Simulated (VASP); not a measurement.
# SiC (Moissanite 3C) (P1) in VASP: convergence with ENCUT

Aim: find how far ENCUT must go before the results for SiC (Moissanite 3C) settle, at LDA. This setting moves, with any that are tied to it; all else stays.

All numbers are computed with VASP 6.6.1; they aren't measurements. Logs are shortened: lines on timing, memory, paths and dates and some standing lists are left out, and cuts for length are marked.

### 1 The cell of the first run

The typed cell holds 2 atoms: a = 3.082 Å, b = 3.082 Å, c = 3.082 Å, α = 60.00°, β = 60.00°, γ = 60.00°.

The cell isn't the ideal one: atoms moved at random, drawn with an rms of 0.02 Å.

### 2 With ENCUT 200 eV

Input file INCAR:

```
SYSTEM = SiC
ALGO = Normal
EDIFF = 1E-7
ENCUT = 200
ISIF = 2
ISMEAR = 0
LASPH = .True.
LCHARG = .False.
LREAL = .False.
LWAVE = .False.
NBANDS = 11
NELM = 60
PREC = Accurate
SIGMA = 0.02
```

Input file KPOINTS:

```
k-points
0
Gamma
  7 7 7
  0 0 0
```

Input file POSCAR:

```
SiC
1.0
    0.0000000000      2.1790000000      2.1790000000
    2.1790000000      0.0000000000      2.1790000000
    2.1790000000      2.1790000000      0.0000000000
Si C
1 1
Direct
    0.0067170000     -0.0052090000     -0.0012860000
    0.7544170000      0.7482380000      0.7456880000
```

Potentials or basis: VASP PAW LDA potentials, release 64 (Si_GW, C_GW).

Launch:

```
> cat potpaw_LDA.64/Si_GW/POTCAR potpaw_LDA.64/C_GW/POTCAR > POTCAR
> mpirun -np 1 vasp_std > vasp.out
```

OUTCAR:

```text
SYSTEM = SiC
   EDIFF = 1E-7
   ENCUT = 200
   ISIF = 2
   ISMEAR = 0
   LASPH = .True.
   LREAL = .False.
   NELM = 60
   PREC = Accurate

 Found    172 irreducible k-points:

 Following reciprocal coordinates:
            Coordinates               Weight
  0.000000  0.000000  0.000000      1.000000
  0.142857  0.000000  0.000000      2.000000
  0.000000  0.142857  0.000000      2.000000
  0.000000  0.000000  0.142857      2.000000
  0.142857  0.142857  0.142857      2.000000
  0.285714  0.000000  0.000000      2.000000
   k-points           NKPTS =    172   k-points in BZ     NKDIM =    172   number of bands    NBANDS=     11
   number of dos      NEDOS =    301   number of ions     NIONS =      2
   total plane-waves  NPLWV =   2744
   dimension x,y,z NGX =    14 NGY =   14 NGZ =   14
   dimension x,y,z NGXF=    28 NGYF=   28 NGZF=   28
   ions per type =               1   1
   NGX,Y,Z   is equivalent  to a cutoff of   7.55,  7.55,  7.55 a.u.
   NGXF,Y,Z  is equivalent  to a cutoff of  15.11, 15.11, 15.11 a.u.
 SYSTEM =  SiC
   PREC   = accura    normal or accurate (medium, high low for compatibility)
   ISTART =      0    job   : 0-new  1-cont  2-samecut
   ICHARG =      2    charge: 1-file 2-atom 10-const
   ISPIN  =      1    spin polarized calculation?
   LNONCOLLINEAR =      F non collinear calculations
   LSORBIT =      F    spin-orbit coupling
   LASPH  =      T    aspherical Exc in radial PAW
   ENCUT  =  200.0 eV  14.70 Ry    3.83 a.u.   3.55  3.55  3.55*2*pi/ulx,y,z
   NELM   =     60;   NELMIN=  2; NELMDL= -5     # of ELM steps
   EDIFF  = 0.1E-06   stopping-criterion for ELM
   LREAL  =      F    real-space projection
   EDIFFG = 0.1E-05   stopping-criterion for IOM
   NSW    =      0    number of steps for IOM
   IBRION =     -1    ionic relax: 0-MD 1-quasi-New 2-CG
   NFREE  =      0    steps in history (QN), initial steepest desc. (CG)
   ISIF   =      2    stress and relaxation
   ISYM   =      2    0-nonsym 1-usesym 2-fastsym
   POTIM  = 0.5000    time-step for ionic-motion
[... 37 lines left out ...]
  free energy    TOTEN  =       -14.15279430 eV

  energy without entropy =      -14.15279430  energy(sigma->0) =      -14.15279430

 E-fermi :   8.4655     XC(G=0): -11.5746

 val. band max:        8.3403570849   @ k =   0.0000   0.0000   0.0000
 cond. band min:       9.3093521661   @ k =   0.0000   0.4286   0.4286
 fundamental gap:      0.9689950812
 Fermi energy:         8.4655011673

 k-point     1 :       0.0000    0.0000    0.0000
  band No.  band energies     occupation
      1      -7.8251      2.00000
      2       8.2231      2.00000
      3       8.2796      2.00000
      4       8.3404      2.00000
      5      13.5528      0.00000
      6      15.0127      0.00000
      7      15.0374      0.00000
      8      15.0613      0.00000
      9      22.5055      0.00000
     10      22.5055      0.00000
     11      24.0084      0.00000
[... 57 lines left out ...]
 k-point     6 :       0.2857    0.0000    0.0000
  band No.  band energies     occupation
      1      -6.2814      2.00000
      2       2.7781      2.00000
      3       7.4494      2.00000
      4       7.5274      2.00000
      5      13.3892      0.00000
      6      15.5852      0.00000
      7      15.6779      0.00000
      8      17.6983      0.00000
      9      21.3337      0.00000
     10      21.3758      0.00000
     11      22.7398      0.00000

 [... further k-points ...]
[... 5 lines left out ...]
  --------------------------------------------------------------------------------------
  -------------------------------------------------------------------------------------
  Total       -8.2231963     -8.2267228     -8.2232998      0.0279733      0.0093587     -0.1318183
  in kB     -636.7215580   -636.9946106   -636.7295708      2.1659745      0.7246474    -10.2066862
  external PRESSURE =    -636.8152465 kB  Pullay stress =       0.0000000 kB

 VOLUME and BASIS-vectors are now :
 -----------------------------------------------------------------------------
  energy-cutoff  :      200.00
  volume of cell :       20.69
      direct lattice vectors                 reciprocal lattice vectors
     0.000000000  2.179000000  2.179000000    -0.229463056  0.229463056  0.229463056
     2.179000000  0.000000000  2.179000000     0.229463056 -0.229463056  0.229463056
     2.179000000  2.179000000  0.000000000     0.229463056  0.229463056 -0.229463056

 POSITION                                       TOTAL-FORCE (eV/Angst)
 -----------------------------------------------------------------------------------
      4.34385      2.19083      2.18229         0.017977     -0.257304      0.054715
      3.25526      3.26873      3.27429        -0.017977      0.257304     -0.054715
 -----------------------------------------------------------------------------------
    total drift:                                0.000316      0.000006     -0.000150

  FREE ENERGIE OF THE ION-ELECTRON SYSTEM (eV)
  ---------------------------------------------------
  free  energy   TOTEN  =       -14.1527943007 eV

  energy  without entropy=      -14.1527943007  energy(sigma->0) =      -14.15279430
```

OSZICAR:

```text
N       E                     dE             d eps       ncg     rms          rms(c)
DAV:   1    -0.259406294228E+01   -0.25941E+01   -0.32343E+03  4258   0.524E+02
DAV:   2    -0.149725250054E+02   -0.12378E+02   -0.11926E+02  4822   0.747E+01
DAV:   3    -0.152382517868E+02   -0.26573E+00   -0.26551E+00  4628   0.983E+00
DAV:   4    -0.152401409261E+02   -0.18891E-02   -0.18890E-02  4598   0.895E-01
DAV:   5    -0.152401836931E+02   -0.42767E-04   -0.42767E-04  5028   0.111E-01    0.573E+00
DAV:   6    -0.142906673494E+02    0.94952E+00   -0.24126E+00  4345   0.672E+00    0.252E+00
DAV:   7    -0.141746039225E+02    0.11606E+00   -0.25297E-01  4755   0.240E+00    0.112E+00
DAV:   8    -0.141529499875E+02    0.21654E-01   -0.24419E-02  4672   0.912E-01    0.772E-02
DAV:   9    -0.141528010865E+02    0.14890E-03   -0.12553E-03  4444   0.184E-01    0.335E-02
DAV:  10    -0.141527943062E+02    0.67804E-05   -0.65072E-05  4726   0.461E-02    0.494E-03
DAV:  11    -0.141527943126E+02   -0.64637E-08   -0.30123E-06  4429   0.103E-02    0.173E-03
DAV:  12    -0.141527943007E+02    0.11954E-07   -0.13109E-07  3068   0.235E-03
   1 F= -.14152794E+02 E0= -.14152794E+02  d E =-.326138E-21
```

stdout:

```text
POSCAR found type information on POSCAR SiC
 POSCAR found :  2 types and       2 ions
 scaLAPACK will be used
 LDA part: xc-table for (Slater(with rela. corr.)+CA(PZ))
 , standard interpolation
 POSCAR, INCAR and KPOINTS ok, starting setup
 FFT: planning ... GRIDC
 FFT: planning ... GRID_SOFT
 FFT: planning ... GRID
 WAVECAR not read
 entering main loop
```

It took 5.1 s on 1 thread of Intel Xeon 6975P-C (Granite Rapids), shared host; peak memory 0.12 GiB.

What came out:

```
Free energy            : -14.1528 eV
Largest force          : 0.264 eV/Å
Band gap on the k mesh : 0.97 eV, indirect (least direct gap 4.12 eV)
```

### 3 With ENCUT 250 eV

Changes to INCAR since step 2:

```diff
@@ -3,3 +3,3 @@
 EDIFF = 1E-7
-ENCUT = 200
+ENCUT = 250
 ISIF = 2
```

KPOINTS is that of step 2.

POSCAR is that of step 2.

Potentials or basis: VASP PAW LDA potentials, release 64 (Si_GW, C_GW).

Launch:

```
> cat potpaw_LDA.64/Si_GW/POTCAR potpaw_LDA.64/C_GW/POTCAR > POTCAR
> mpirun -np 1 vasp_std > vasp.out
```

It took 6.8 s on 1 thread of Intel Xeon 6975P-C (Granite Rapids), shared host; peak memory 0.12 GiB.

Results:

- Free energy: -15.5400 eV
- Largest force: 0.228 eV/Å
- Band gap on the k mesh: 1.12 eV, indirect (least direct gap 4.44 eV)

### 4 With ENCUT 300 eV

Changes to INCAR since step 3:

```diff
@@ -3,3 +3,3 @@
 EDIFF = 1E-7
-ENCUT = 250
+ENCUT = 300
 ISIF = 2
```

KPOINTS is that of step 3.

POSCAR is that of step 3.

Launch:

```
> cat potpaw_LDA.64/Si_GW/POTCAR potpaw_LDA.64/C_GW/POTCAR > POTCAR
> mpirun -np 1 vasp_std > vasp.out
```

It took 11 s on 1 thread of Intel Xeon 6975P-C (Granite Rapids), shared host; peak memory 0.13 GiB.

What came out:

```yaml
Free_energy: -16.2618 eV
Largest_force: 0.222 eV/Å
Band_gap_on_the_k_mesh: 1.43 eV, indirect (least direct gap 4.53 eV)
```

### 5 With ENCUT 350 eV

Changes to INCAR since step 4:

```diff
@@ -3,3 +3,3 @@
 EDIFF = 1E-7
-ENCUT = 300
+ENCUT = 350
 ISIF = 2
```

KPOINTS is that of step 4.

POSCAR is that of step 4.

Launch:

```
> cat potpaw_LDA.64/Si_GW/POTCAR potpaw_LDA.64/C_GW/POTCAR > POTCAR
> mpirun -np 1 vasp_std > vasp.out
```

Run time: 16 s. Hardware: 1 thread of Intel Xeon 6975P-C (Granite Rapids), shared host; peak memory 0.13 GiB.

What came out:

- Free energy: -16.5150 eV
- Largest force: 0.223 eV/Å
- Band gap on the k mesh: 1.48 eV, indirect (least direct gap 4.58 eV)

### 6 With ENCUT 400 eV

Changes to INCAR since step 5:

```diff
@@ -3,3 +3,3 @@
 EDIFF = 1E-7
-ENCUT = 350
+ENCUT = 400
 ISIF = 2
```

KPOINTS is that of step 5.

POSCAR is that of step 5.

Potentials or basis: VASP PAW LDA potentials, release 64 (Si_GW, C_GW).

Launch:

```
> cat potpaw_LDA.64/Si_GW/POTCAR potpaw_LDA.64/C_GW/POTCAR > POTCAR
> mpirun -np 1 vasp_std > vasp.out
```

Wall time 17 s (1 thread of Intel Xeon 6975P-C (Granite Rapids), shared host); peak memory 0.14 GiB.

What came out:

```
Free energy            : -16.6041 eV
Largest force          : 0.224 eV/Å
Band gap on the k mesh : 1.46 eV, indirect (least direct gap 4.59 eV)
```

### 7 With ENCUT 450 eV

Changes to INCAR since step 6:

```diff
@@ -3,3 +3,3 @@
 EDIFF = 1E-7
-ENCUT = 400
+ENCUT = 450
 ISIF = 2
```

KPOINTS is that of step 6.

POSCAR is that of step 6.

Launch:

```
> cat potpaw_LDA.64/Si_GW/POTCAR potpaw_LDA.64/C_GW/POTCAR > POTCAR
> mpirun -np 1 vasp_std > vasp.out
```

Wall time 16 s (1 thread of Intel Xeon 6975P-C (Granite Rapids), shared host); peak memory 0.15 GiB.

What came out:

```
Free energy            : -16.6376 eV
Largest force          : 0.224 eV/Å
Band gap on the k mesh : 1.48 eV, indirect (least direct gap 4.60 eV)
```

### 8 With ENCUT 500 eV

Changes to INCAR since step 7:

```diff
@@ -3,3 +3,3 @@
 EDIFF = 1E-7
-ENCUT = 450
+ENCUT = 500
 ISIF = 2
```

KPOINTS is that of step 7.

POSCAR is that of step 7.

Launch:

```
> cat potpaw_LDA.64/Si_GW/POTCAR potpaw_LDA.64/C_GW/POTCAR > POTCAR
> mpirun -np 1 vasp_std > vasp.out
```

It took 23 s on 1 thread of Intel Xeon 6975P-C (Granite Rapids), shared host; peak memory 0.15 GiB.

What came out:

| Item | Value |
| --- | --- |
| Free energy | -16.6471 eV |
| Pressure | -4.3 GPa |
| Largest force | 0.225 eV/Å |
| Band gap on the k mesh | 1.49 eV, indirect (least direct gap 4.60 eV) |

### 9 With ENCUT 600 eV

Changes to INCAR since step 8:

```diff
@@ -3,3 +3,3 @@
 EDIFF = 1E-7
-ENCUT = 500
+ENCUT = 600
 ISIF = 2
```

KPOINTS is that of step 8.

POSCAR is that of step 8.

Potentials or basis: VASP PAW LDA potentials, release 64 (Si_GW, C_GW).

Launch:

```
> cat potpaw_LDA.64/Si_GW/POTCAR potpaw_LDA.64/C_GW/POTCAR > POTCAR
> mpirun -np 1 vasp_std > vasp.out
```

Run time: 45 s. Hardware: 1 thread of Intel Xeon 6975P-C (Granite Rapids), shared host; peak memory 0.19 GiB.

What came out:

- Free energy: -16.6498 eV
- Pressure: -4.1 GPa
- Largest force: 0.224 eV/Å
- Band gap on the k mesh: 1.49 eV, indirect (least direct gap 4.60 eV)

### 10 With ENCUT 800 eV

Changes to INCAR since step 9:

```diff
@@ -3,3 +3,3 @@
 EDIFF = 1E-7
-ENCUT = 600
+ENCUT = 800
 ISIF = 2
```

KPOINTS is that of step 9.

POSCAR is that of step 9.

Launch:

```
> cat potpaw_LDA.64/Si_GW/POTCAR potpaw_LDA.64/C_GW/POTCAR > POTCAR
> mpirun -np 1 vasp_std > vasp.out
```

It took 33 s on 1 thread of Intel Xeon 6975P-C (Granite Rapids), shared host; peak memory 0.21 GiB.

Results (log left out):

| Quantity | Value |
| --- | --- |
| Free energy | -16.6490 eV |
| Pressure | -4.0 GPa |
| Largest force | 0.224 eV/Å |
| Band gap on the k mesh | 1.49 eV, indirect (least direct gap 4.60 eV) |

### 11 Result

```tsv
ENCUT	energy less the tightest run, at zero smearing (meV/atom)	largest force (eV/Å)	gap on the mesh (eV)	SCF cycles	CPU time (s)	peak memory (GiB)
200 eV	1248.11	0.264	0.969	12	4.6	0.12
250 eV	554.51	0.228	1.124	13	6.3	0.12
300 eV	193.63	0.222	1.426	13	10	0.13
350 eV	66.99	0.223	1.477	13	16	0.13
400 eV	22.46	0.224	1.465	13	17	0.14
450 eV	5.71	0.224	1.484	12	15	0.15
500 eV	0.96	0.225	1.486	12	22	0.15
600 eV	-0.40	0.224	1.487	12	44	0.19
800 eV	0.00	0.224	1.487	12	33	0.21
```

Against the tightest run, the energy stays within 1 meV/atom from 500 eV on; the largest force stays within 0.005 eV/Å from 250 eV on; the gap on the mesh stays within 0.01 eV from 450 eV on. The tightest run that finished is the yardstick and may itself not be fully converged.

Caveats: an odd mesh through Γ misses points on the zone boundary, where band edges often lie.
